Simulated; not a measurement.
KH (started from an entry of an open crystallographic database) with hydrogen sites as listed was relaxed with 5 functionals in a plane-wave code, cell and atoms free, the symmetry of the start kept (meshes: PBE 8×8×8, r2SCAN 8×8×8, PBEsol 8×8×8, LDA 8×8×8, HSE06 6×6×6). The values are computed, spin-unpolarised, and not measurements.

The PBE result:
```cif
data_structure
_symmetry_space_group_name_H-M 'P 1'
_symmetry_Int_Tables_number 1
_cell_length_a 4.0305
_cell_length_b 4.0305
_cell_length_c 4.0305
_cell_angle_alpha 60.000
_cell_angle_beta 60.000
_cell_angle_gamma 60.000
_cell_volume 46.30
loop_
_atom_site_label
_atom_site_type_symbol
_atom_site_fract_x
_atom_site_fract_y
_atom_site_fract_z
_atom_site_occupancy
K1 K 0.00000 0.00000 0.00000 1
H1 H 0.50000 0.50000 0.50000 1
```

The symmetry is Fm-3m (No. 225, cubic); a = 5.700 Å in the conventional setting, 23.15 Å³ an atom. Around K lie 6 H at 2.85 Å; around H lie 6 K at 2.85 Å.

Question: How does the cell change with HSE06?

Answer: a = 5.669 Å; the volume differs by -1.6 % from PBE's. K has 6 H at 2.83 Å; H has 6 K at 2.83 Å.

Question: What lattice does PBEsol give?

Answer: a = 5.603 Å; the volume differs by -5.0 % from PBE's. K is surrounded by 6 H at 2.80 Å; H is surrounded by 6 K at 2.80 Å.

Question: Held at the r2SCAN cell, what mean stress do LDA and PBE find, and does its sign point to their own minimum?

Answer: Yes. LDA -1.44 GPa, and its relaxed volume is -9.4 % from r2SCAN's; PBE +0.30 GPa, and its relaxed volume is +2.2 % from r2SCAN's. Compression counts positive, so a positive stress asks for a larger cell.

Wall time of the runs with 2 atoms in the input: LDA single point, 1.2 s; PBE band structure, 5 s; PBE relaxation, 5.2 s; PBEsol relaxation, 15 s; LDA relaxation, 22 s; r2SCAN relaxation, 23 s; HSE06 relaxation, 2.8 min. They ran on 2 threads (processor not recorded). Launch command: `dft run input.yaml --threads 2 --pin off --max-ram 2211MiB --backend cpu --events-out ev --progress --plain --runs-dir out`. This isn't a like-for-like benchmark. The program was a development build.
